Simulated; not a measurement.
## NaTaO3: a ladder of calculations

Cell of run 1: a computed structure from the Materials Project (it need not be an observed phase), taken as it stands.

Space group Pnma (No. 62); a = 5.5200, b = 7.7747, c = 5.4539 Å.

```
site  Wyckoff  site symmetry       x       y       z
  Na       4c            .m.  0.9752  0.7500  0.9951
  Ta       4b             -1  0.0000  0.5000  0.5000
  O9       8d              1  0.7891  0.4639  0.2097
 O17       4c            .m.  0.5147  0.7500  0.0706
```

One atom of each set is listed.

Relaxed positions (PBE, cell held):

Na (0.9731, 0.7500, 0.9955)
Ta (0.0000, 0.5000, 0.5000)
O9 (0.7899, 0.4631, 0.2091)
O17 (0.5150, 0.7500, 0.0721)

All runs are DFT with the program (plane waves and PAW, scalar-relativistic unless spin–orbit coupling is named, Γ-centred meshes, Fermi–Dirac smearing where given) in this cell.

Run 1: PBE, atoms as given; 420 eV, 4×3×4 k-points, smearing 0.02 eV.
Run 2: PBE, atoms relaxed; 420 eV, 4×3×4 k-points, smearing 0.02 eV.
Run 3: r2SCAN, at the relaxed atoms; 500 eV, 4×3×4 k-points, smearing 0.02 eV.

| run | Na V_zz (η) | Ta V_zz (η) | O9 V_zz (η) | O17 V_zz (η) |
| --- | --- | --- | --- | --- |
| 1 | -0.59 (0.88) | 1.89 (0.49) | 1.56 (0.33) | 1.57 (0.24) |
| 2 | ? | ? | ? | ? |
| 3 | -0.64 (0.82) | 1.88 (0.35) | 1.81 (0.32) | 1.83 (0.22) |

V_zz in 10²¹ V/m².

(1) Estimate the row of run 2.

Answers

(1) Na: -0.60 (0.81); Ta: 1.90 (0.42); O9: 1.60 (0.33); O17: 1.62 (0.24). It lies nearest to run 1, from whose tensors on these sites it differs by 0.18 at most (largest principal value of the difference, on Ta). Taken one at a time, the functional (r2SCAN with its higher cutoff) moves the tensors on these sites by up to 0.21 (largest principal value of the change, on O9), the positions of the atoms (as given or relaxed) by 0.18 (Ta).

Without spin–orbit coupling the gradients at and beside Ta can be off by some per cent, at some sites by more. With these PAW files V_zz is typically within 2 to 3 % of all-electron values, but misses above 10 % occur on Ta.

Time and hardware: 3 timed runs behind this (inputs of 20 atoms) took 41 to 85 s of wall time each, on one thread of Arm Neoverse V1. Launch command: `dft run input.yaml --threads 1 --pin off --max-ram 3072MiB --backend cpu --events-out ev --progress --plain --runs-dir out`. The hosts were shared, so the times are rough. The program was a development build.
